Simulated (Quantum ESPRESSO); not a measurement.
# TaC (Fm-3m) in Quantum ESPRESSO: settings compared

The runs below take TaC through band structure, with r2SCAN, SCAN, HLE16, optB88-vdW, rSCAN.

Program: Quantum ESPRESSO 7.5. These are calculated values, not measurements. Logs are shortened: lines on timing, memory, paths and dates and some standing lists are left out, and cuts for length are marked.

## 1. The structure

Symmetry: Fm-3m, No. 225, cubic system. Conventional cell: a = 4.446 Å, b = 4.446 Å, c = 4.446 Å, α = 90.00°, β = 90.00°, γ = 90.00°. Ta (site symmetry m-3m) is surrounded by 6 C at 2.22 Å. C (site symmetry m-3m) is surrounded by 6 Ta at 2.22 Å.

## 2. Band structure, r2SCAN

Contents of pw.in:

```
&CONTROL
  calculation = 'scf'
  prefix = 'pwscf'
  outdir = './tmp'
  pseudo_dir = './pseudo'
  tprnfor = .true.
  tstress = .true.
  disk_io = 'low'
/
&SYSTEM
  ibrav = 0
  nat = 2
  ntyp = 2
  ecutwfc = 88
  nbnd = 23
  input_dft = 'r2scan'
  occupations = 'smearing'
  smearing = 'fd'
  degauss = 0.00367493
  nosym = .true.
/
&ELECTRONS
  conv_thr = 1d-08
  electron_maxstep = 120
  mixing_beta = 0.5
/
ATOMIC_SPECIES
Ta   180.9479 Ta_ONCV_PBE-1.2.upf
C     12.0110 C_ONCV_PBE-1.2.upf
CELL_PARAMETERS angstrom
   0.0000000000    2.2230000000    2.2230000000
   2.2230000000    0.0000000000    2.2230000000
   2.2230000000    2.2230000000    0.0000000000
ATOMIC_POSITIONS angstrom
Ta     0.0000000000    0.0000000000    0.0000000000
C      2.2230000000    2.2230000000    2.2230000000
K_POINTS automatic
8 8 8 0 0 0
```

Contents of bands.in:

```
&CONTROL
  calculation = 'bands'
  prefix = 'pwscf'
  outdir = './tmp'
  pseudo_dir = './pseudo'
  disk_io = 'low'
  verbosity = 'high'
/
&SYSTEM
  ibrav = 0
  nat = 2
  ntyp = 2
  ecutwfc = 88
  nbnd = 23
  input_dft = 'r2scan'
  occupations = 'smearing'
  smearing = 'fd'
  degauss = 0.00367493
  nosym = .true.
/
&ELECTRONS
  conv_thr = 1d-08
  electron_maxstep = 120
  mixing_beta = 0.5
  diago_full_acc = .true.
  startingwfc = 'random'
/
ATOMIC_SPECIES
Ta   180.9479 Ta_ONCV_PBE-1.2.upf
C     12.0110 C_ONCV_PBE-1.2.upf
CELL_PARAMETERS angstrom
   0.0000000000    2.2230000000    2.2230000000
   2.2230000000    0.0000000000    2.2230000000
   2.2230000000    2.2230000000    0.0000000000
ATOMIC_POSITIONS angstrom
Ta     0.0000000000    0.0000000000    0.0000000000
C      2.2230000000    2.2230000000    2.2230000000
K_POINTS crystal
60
 0.0000000000  0.0000000000  0.0000000000 1
 0.0625000000  0.0000000000  0.0625000000 1
 0.1250000000  0.0000000000  0.1250000000 1
 0.1875000000  0.0000000000  0.1875000000 1
 0.2500000000  0.0000000000  0.2500000000 1
 0.3125000000  0.0000000000  0.3125000000 1
 0.3750000000  0.0000000000  0.3750000000 1
 0.4375000000  0.0000000000  0.4375000000 1
 0.5000000000  0.0000000000  0.5000000000 1
 0.5000000000  0.0625000000  0.5625000000 1
 0.5000000000  0.1250000000  0.6250000000 1
 0.5000000000  0.1875000000  0.6875000000 1
 0.5000000000  0.2500000000  0.7500000000 1
 0.4375000000  0.3125000000  0.7500000000 1
 0.3750000000  0.3750000000  0.7500000000 1
 0.3375000000  0.3375000000  0.6750000000 1
 0.3000000000  0.3000000000  0.6000000000 1
 0.2625000000  0.2625000000  0.5250000000 1
 0.2250000000  0.2250000000  0.4500000000 1
 0.1875000000  0.1875000000  0.3750000000 1
 0.1500000000  0.1500000000  0.3000000000 1
 0.1125000000  0.1125000000  0.2250000000 1
 0.0750000000  0.0750000000  0.1500000000 1
 0.0375000000  0.0375000000  0.0750000000 1
 0.0000000000  0.0000000000  0.0000000000 1
 0.0625000000  0.0625000000  0.0625000000 1
 0.1250000000  0.1250000000  0.1250000000 1
 0.1875000000  0.1875000000  0.1875000000 1
 0.2500000000  0.2500000000  0.2500000000 1
 0.3125000000  0.3125000000  0.3125000000 1
 0.3750000000  0.3750000000  0.3750000000 1
 0.4375000000  0.4375000000  0.4375000000 1
 0.5000000000  0.5000000000  0.5000000000 1
 0.5250000000  0.4500000000  0.5250000000 1
 0.5500000000  0.4000000000  0.5500000000 1
 0.5750000000  0.3500000000  0.5750000000 1
 0.6000000000  0.3000000000  0.6000000000 1
 0.6250000000  0.2500000000  0.6250000000 1
 0.5833333333  0.2500000000  0.6666666667 1
 0.5416666667  0.2500000000  0.7083333333 1
 0.5000000000  0.2500000000  0.7500000000 1
 0.5000000000  0.2857142857  0.7142857143 1
 0.5000000000  0.3214285714  0.6785714286 1
 0.5000000000  0.3571428571  0.6428571429 1
 0.5000000000  0.3928571429  0.6071428571 1
 0.5000000000  0.4285714286  0.5714285714 1
 0.5000000000  0.4642857143  0.5357142857 1
 0.5000000000  0.5000000000  0.5000000000 1
 0.4821428571  0.4821428571  0.5357142857 1
 0.4642857143  0.4642857143  0.5714285714 1
 0.4464285714  0.4464285714  0.6071428571 1
 0.4285714286  0.4285714286  0.6428571429 1
 0.4107142857  0.4107142857  0.6785714286 1
 0.3928571429  0.3928571429  0.7142857143 1
 0.3750000000  0.3750000000  0.7500000000 1
 0.6250000000  0.2500000000  0.6250000000 1
 0.5937500000  0.1875000000  0.5937500000 1
 0.5625000000  0.1250000000  0.5625000000 1
 0.5312500000  0.0625000000  0.5312500000 1
 0.5000000000  0.0000000000  0.5000000000 1
```

Potentials or basis: SG15 PBE 1.2.

On the command line:

```
OMP_NUM_THREADS=1 pw.x -in pw.in > pw.out
OMP_NUM_THREADS=1 pw.x -in bands.in > bands.out
```

pw.out:

```text
This program is part of the open-source Quantum ESPRESSO suite
     for quantum simulation of materials; please cite
         "P. Giannozzi et al., J. Phys.:Condens. Matter 21 395502 (2009);
         "P. Giannozzi et al., J. Phys.:Condens. Matter 29 465901 (2017);
         "P. Giannozzi et al., J. Chem. Phys. 152 154105 (2020);
     in publications or presentations arising from this work. More details at

     IMPORTANT: XC functional enforced from input :
     Exchange-correlation= R2SCAN
                           (   0   0   0   0   0 497 498)
     Any further DFT definition will be discarded
     Please, verify this is what you really want

     G-vector sticks info
     --------------------
     sticks:   dense  smooth     PW     G-vecs:    dense   smooth      PW
     Sum         847     847    265                16529    16529    2891

     Using Slab Decomposition

     bravais-lattice index     =            0
     lattice parameter (alat)  =       5.9409  a.u.
     unit-cell volume          =     148.2672 (a.u.)^3
     number of atoms/cell      =            2
     number of atomic types    =            2
     number of electrons       =        31.00
     number of Kohn-Sham states=           23
     kinetic-energy cutoff     =      88.0000  Ry
     charge density cutoff     =     352.0000  Ry
     scf convergence threshold =      1.0E-08
     mixing beta               =       0.5000
     number of iterations used =            8  plain     mixing
     Exchange-correlation= R2SCAN
                           (   0   0   0   0   0 497 498)

     celldm(1)=   5.940915  celldm(2)=   0.000000  celldm(3)=   0.000000
     celldm(4)=   0.000000  celldm(5)=   0.000000  celldm(6)=   0.000000

     crystal axes: (cart. coord. in units of alat)
               a(1) = (   0.000000   0.707107   0.707107 )
               a(2) = (   0.707107   0.000000   0.707107 )
               a(3) = (   0.707107   0.707107   0.000000 )

     reciprocal axes: (cart. coord. in units 2 pi/alat)
               b(1) = ( -0.707107  0.707107  0.707107 )
               b(2) = (  0.707107 -0.707107  0.707107 )
               b(3) = (  0.707107  0.707107 -0.707107 )

     PseudoPot. # 1 for Ta read from file:
     Ta_ONCV_PBE-1.2.upf
     Pseudo is Norm-conserving, Zval = 27.0
     Generated using ONCVPSP code by D. R. Hamann
     Using radial grid of  602 points,  8 beta functions with:
                l(1) =   0
                l(2) =   0
                l(3) =   1
                l(4) =   1
                l(5) =   2
                l(6) =   2
                l(7) =   3
                l(8) =   3

     PseudoPot. # 2 for C  read from file:
     C_ONCV_PBE-1.2.upf
     Pseudo is Norm-conserving, Zval =  4.0
     Generated using ONCVPSP code by D. R. Hamann
     Using radial grid of  602 points,  4 beta functions with:
                l(1) =   0
                l(2) =   0
                l(3) =   1
                l(4) =   1

     atomic species   valence    mass     pseudopotential
     Ta               27.00   180.94790     Ta( 1.00)
     C                 4.00    12.01100     C ( 1.00)

     No symmetry found

   Cartesian axes

     site n.     atom                  positions (alat units)
         1        Ta     tau(   1) = (   0.0000000   0.0000000   0.0000000  )
         2        C      tau(   2) = (   0.7071068   0.7071068   0.7071068  )

     number of k points=   260  Fermi-Dirac smearing, width (Ry)=  0.0037

     Number of k-points >= 100: set verbosity='high' to print them.

     Dense  grid:    16529 G-vectors     FFT dimensions: (  36,  36,  36)

     WARNING: libxc functional with ID  497 depends
      on external parameters: check the user_guide of
      QE if you need to modify them or to check their
      default values.

     WARNING: libxc functional with ID  498 depends
      on external parameters: check the user_guide of
      QE if you need to modify them or to check their
      default values.

     Initial potential from superposition of free atoms

     starting charge      30.9037, renormalised to      31.0000
     Starting wfcs are random

     Self-consistent Calculation

     iteration #  1     ecut=    88.00 Ry     beta= 0.50
     Davidson diagonalization with overlap
     ethr =  1.00E-02,  avg # of iterations =  9.4

     total energy              =    -506.52033776 Ry
     estimated scf accuracy    <      54.39407446 Ry

     iteration #  2     ecut=    88.00 Ry     beta= 0.50
     Davidson diagonalization with overlap
     ethr =  1.00E-02,  avg # of iterations =  1.0

     total energy              =    -506.80362272 Ry
     estimated scf accuracy    <      19.00864395 Ry

     iteration #  3     ecut=    88.00 Ry     beta= 0.50
     Davidson diagonalization with overlap
     ethr =  1.00E-02,  avg # of iterations =  1.0

     total energy              =    -506.79076881 Ry
     estimated scf accuracy    <       1.33230548 Ry

     iteration #  4     ecut=    88.00 Ry     beta= 0.50
     Davidson diagonalization with overlap
     ethr =  4.30E-03,  avg # of iterations =  1.0

     total energy              =    -506.89183136 Ry
     estimated scf accuracy    <       0.01220614 Ry

     iteration #  5     ecut=    88.00 Ry     beta= 0.50
     Davidson diagonalization with overlap
     ethr =  3.94E-05,  avg # of iterations =  3.1

     total energy              =    -506.89292066 Ry
     estimated scf accuracy    <       0.00435314 Ry

     iteration #  6     ecut=    88.00 Ry     beta= 0.50
     Davidson diagonalization with overlap
     ethr =  1.40E-05,  avg # of iterations =  1.3

     total energy              =    -506.89292326 Ry
     estimated scf accuracy    <       0.00319107 Ry

     iteration #  7     ecut=    88.00 Ry     beta= 0.50
     Davidson diagonalization with overlap
     ethr =  1.03E-05,  avg # of iterations =  1.1

     total energy              =    -506.89294198 Ry
     estimated scf accuracy    <       0.00010334 Ry

     iteration #  8     ecut=    88.00 Ry     beta= 0.50
     Davidson diagonalization with overlap
     ethr =  3.33E-07,  avg # of iterations =  1.5

     total energy              =    -506.89294327 Ry
     estimated scf accuracy    <       0.00000893 Ry

     iteration #  9     ecut=    88.00 Ry     beta= 0.50
     Davidson diagonalization with overlap
     ethr =  2.88E-08,  avg # of iterations =  1.0

     total energy              =    -506.89294335 Ry
     estimated scf accuracy    <       0.00000038 Ry

     iteration # 10     ecut=    88.00 Ry     beta= 0.50
     Davidson diagonalization with overlap
     ethr =  1.23E-09,  avg # of iterations =  1.2

     total energy              =    -506.89294336 Ry
     estimated scf accuracy    <       0.00000018 Ry

     iteration # 11     ecut=    88.00 Ry     beta= 0.50
     Davidson diagonalization with overlap
     ethr =  5.78E-10,  avg # of iterations =  1.0

     End of self-consistent calculation

     Number of k-points >= 100: set verbosity='high' to print the bands.

     the Fermi energy is    29.1348 ev

!    total energy              =    -506.89294336 Ry
     estimated scf accuracy    <          2.8E-09 Ry
     smearing contrib. (-TS)   =      -0.00058961 Ry
     internal energy E=F+TS    =    -506.89235375 Ry

     The total energy is F=E-TS. E is the sum of the following terms:
     one-electron contribution =    -132.54503279 Ry
     hartree contribution      =     103.25080375 Ry
     xc contribution           =     -43.03192552 Ry
     ewald contribution        =    -434.56619919 Ry

     convergence has been achieved in  11 iterations

     Forces acting on atoms (cartesian axes, Ry/au):

     atom    1 type  1   force =     0.00000933   -0.00000495   -0.00000497
     atom    2 type  2   force =    -0.00000933    0.00000495    0.00000497

     Total force =     0.000017     Total SCF correction =     0.000005
     SCF correction compared to forces is large: reduce conv_thr to get better values

     Computing stress (Cartesian axis) and pressure

          total   stress  (Ry/bohr**3)                   (kbar)     P=      -64.69
  -0.00043976   0.00000001   0.00000001          -64.69        0.00        0.00
   0.00000001  -0.00043975  -0.00000000            0.00      -64.69       -0.00
   0.00000001  -0.00000000  -0.00043976            0.00       -0.00      -64.69

=------------------------------------------------------------------------------=
   JOB DONE.
=------------------------------------------------------------------------------=
```

Run time: 7.7 min. Hardware: 1 thread of AMD EPYC 7B13 (Zen 3), shared host; peak memory 0.25 GiB.

Results:

| Property | Result |
| --- | --- |
| Free energy | -6896.6298 eV |
| Pressure | -6.5 GPa |
| Band gap on the k mesh | none (metal or under the smearing width) |

Levels at the corners of the path, in eV from the Fermi level:
```
point  band 12  band 13  band 14  band 15  band 16  band 17  band 18  band 19  band 20  band 21
    Γ   -15.80    -1.63    -1.63    -1.63    -0.61    -0.61    -0.61     0.34     0.34     6.94
    X   -13.78    -5.07    -4.82    -2.02    -2.02     2.27     3.71     3.71     7.00     8.47
    W   -12.89    -5.65    -5.41    -5.41     1.46     1.46     3.72     5.03     6.03    13.31
    K   -12.99    -6.28    -5.34    -4.23    -0.75     2.82     3.76     6.10     6.21    11.11
    Γ   -15.80    -1.63    -1.63    -1.63    -0.61    -0.61    -0.61     0.34     0.34     6.94
    L   -11.44    -9.14    -5.94    -5.94     2.40     2.40     3.61     5.70     9.93     9.93
    U   -12.99    -6.28    -5.34    -4.23    -0.75     2.82     3.76     6.10     6.21    11.11
    W   -12.89    -5.65    -5.41    -5.41     1.46     1.46     3.72     5.03     6.03    13.31
    L   -11.44    -9.14    -5.94    -5.94     2.40     2.40     3.61     5.70     9.93     9.93
    K   -12.99    -6.28    -5.34    -4.23    -0.75     2.82     3.76     6.10     6.21    11.11
    U   -12.99    -6.28    -5.34    -4.23    -0.75     2.82     3.76     6.10     6.21    11.11
    X   -13.78    -5.07    -4.82    -2.02    -2.02     2.27     3.71     3.71     7.00     8.47
```

Caveat: the potentials were made for another functional, which shifts forces and pressure; spin-orbit coupling is left out, which moves the levels of the heavy elements.

## 3. Band structure, SCAN

Changes to pw.in since step 2:

```diff
@@ -15,3 +15,3 @@
   nbnd = 23
-  input_dft = 'r2scan'
+  input_dft = 'scan'
   occupations = 'smearing'
```

Changes to bands.in since step 2:

```diff
@@ -14,3 +14,3 @@
   nbnd = 23
-  input_dft = 'r2scan'
+  input_dft = 'scan'
   occupations = 'smearing'
```

Potentials or basis: SG15 PBE 1.2.

On the command line:

```
OMP_NUM_THREADS=1 pw.x -in pw.in > pw.out
OMP_NUM_THREADS=1 pw.x -in bands.in > bands.out
```

Run time: 7.7 min. Hardware: 1 thread of AMD EPYC 7B13 (Zen 3), shared host; peak memory 0.24 GiB.

The run converged. Its results:

- Free energy: -6896.7242 eV
- Pressure: -8.5 GPa
- Band gap on the k mesh: none (metal or under the smearing width)

Levels at the corners of the path, in eV from the Fermi level:
```tsv
point	band 13	band 14	band 15	band 16	band 17	band 18	band 19	band 20
Γ	-1.61	-1.61	-1.61	-0.66	-0.66	-0.66	0.43	0.43
X	-5.14	-4.89	-2.07	-2.07	2.42	3.91	3.91	6.99
W	-5.73	-5.47	-5.47	1.48	1.48	3.92	4.97	6.21
K	-6.38	-5.40	-4.24	-0.81	2.97	3.89	6.24	6.27
Γ	-1.61	-1.61	-1.61	-0.66	-0.66	-0.66	0.43	0.43
L	-9.31	-5.95	-5.95	2.54	2.54	3.65	5.43	10.10
U	-6.38	-5.40	-4.24	-0.81	2.97	3.89	6.24	6.27
W	-5.73	-5.47	-5.47	1.48	1.48	3.92	4.97	6.21
L	-9.31	-5.95	-5.95	2.54	2.54	3.65	5.43	10.10
K	-6.38	-5.40	-4.24	-0.81	2.97	3.89	6.24	6.27
U	-6.38	-5.40	-4.24	-0.81	2.97	3.89	6.24	6.27
X	-5.14	-4.89	-2.07	-2.07	2.42	3.91	3.91	6.99
```

Caveat: the potentials were made for another functional, which shifts forces and pressure; spin-orbit coupling is left out, which moves the levels of the heavy elements.

## 4. Band structure, HLE16

Changes to pw.in since step 3:

```diff
@@ -15,3 +15,3 @@
   nbnd = 23
-  input_dft = 'scan'
+  input_dft = 'XC-000I-000I-545L-000I-000I-000I'
   occupations = 'smearing'
@@ -19,6 +19,5 @@
   degauss = 0.00367493
-  nosym = .true.
 /
 &ELECTRONS
-  conv_thr = 1d-08
+  conv_thr = 4d-10
   electron_maxstep = 120
@@ -37,2 +36,2 @@
 K_POINTS automatic
-8 8 8 0 0 0
+10 10 10 0 0 0
```

Changes to bands.in since step 3:

```diff
@@ -14,3 +14,3 @@
   nbnd = 23
-  input_dft = 'scan'
+  input_dft = 'XC-000I-000I-545L-000I-000I-000I'
   occupations = 'smearing'
@@ -18,3 +18,2 @@
   degauss = 0.00367493
-  nosym = .true.
 /
```

On the command line:

```
OMP_NUM_THREADS=1 pw.x -in pw.in > pw.out
OMP_NUM_THREADS=1 pw.x -in bands.in > bands.out
```

Wall time 46 s (1 thread of AMD EPYC 7B13 (Zen 3), shared host); peak memory 0.09 GiB.

It converged, with:

| Quantity | Value |
| --- | --- |
| Free energy | -7059.0059 eV |
| Pressure | -48.7 GPa |
| Band gap on the k mesh | none (metal or under the smearing width) |

Levels at the corners of the path, in eV from the Fermi level:
```
point  band 13  band 14  band 15  band 16  band 17  band 18
    Γ    -1.18    -1.18    -1.18    -0.36    -0.36    -0.36
    X    -4.34    -4.13    -1.58    -1.58     2.13     3.58
    W    -5.02    -4.68    -4.68     1.61     1.61     3.59
    K    -5.49    -4.60    -3.74    -0.38     2.80     3.63
    Γ    -1.18    -1.18    -1.18    -0.36    -0.36    -0.36
    L    -8.14    -5.34    -5.34     2.38     2.38     3.52
    U    -5.49    -4.60    -3.74    -0.38     2.80     3.63
    W    -5.02    -4.68    -4.68     1.61     1.61     3.59
    L    -8.14    -5.34    -5.34     2.38     2.38     3.52
    K    -5.49    -4.60    -3.74    -0.38     2.80     3.63
    U    -5.49    -4.60    -3.74    -0.38     2.80     3.63
    X    -4.34    -4.13    -1.58    -1.58     2.13     3.58
```

Caveat: the potentials were made for another functional, which shifts forces and pressure; the cell as given lies far from equilibrium; the potentials were made for a functional far from this one; spin-orbit coupling is left out, which moves the levels of the heavy elements.

(Part 1 of 2 ends here.)
